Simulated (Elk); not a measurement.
# Li2Se in Elk: the effect of functional

The system is Li2Se.

```
Se Li
1.0
     0.00000    3.00250    3.00250
     3.00250    0.00000    3.00250
     3.00250    3.00250    0.00000
Se Li
1 2
Direct
  0.00000 0.00000 0.00000
  0.75000 0.75000 0.75000
  0.25000 0.25000 0.25000
```

Alike in all runs:

| Property | Result |
| --- | --- |
| Program | Elk 11.2.3 (patched build) |
| Task | band structure |
| Potentials or basis | APW+lo |
| rgkmax | 8 |
| k mesh | 8 × 8 × 8 |
| Occupations | fermi-dirac, width 0.05 eV |
| Spin | no spin polarisation |

| functional | gap on the mesh (eV) |
| --- | --- |
| PBEsol | 2.85 |
| LDA | 2.82 |
| TB-mBJ | ? |

**Question.** What does the run with functional TB-mBJ give?

**Answer.** gap on the mesh 4.13 eV.

Caveats: this is a model potential without an energy functional, so only levels have meaning (some runs).

Wall time of the runs with 3 atoms in the input: LDA band structure, 8.5 s; PBEsol band structure, 8.8 s; TB-mBJ band structure, 31 s. They ran on 8 threads of Arm Neoverse V2. Each time covers all that its run computed. The hosts were shared, so the times are rough.
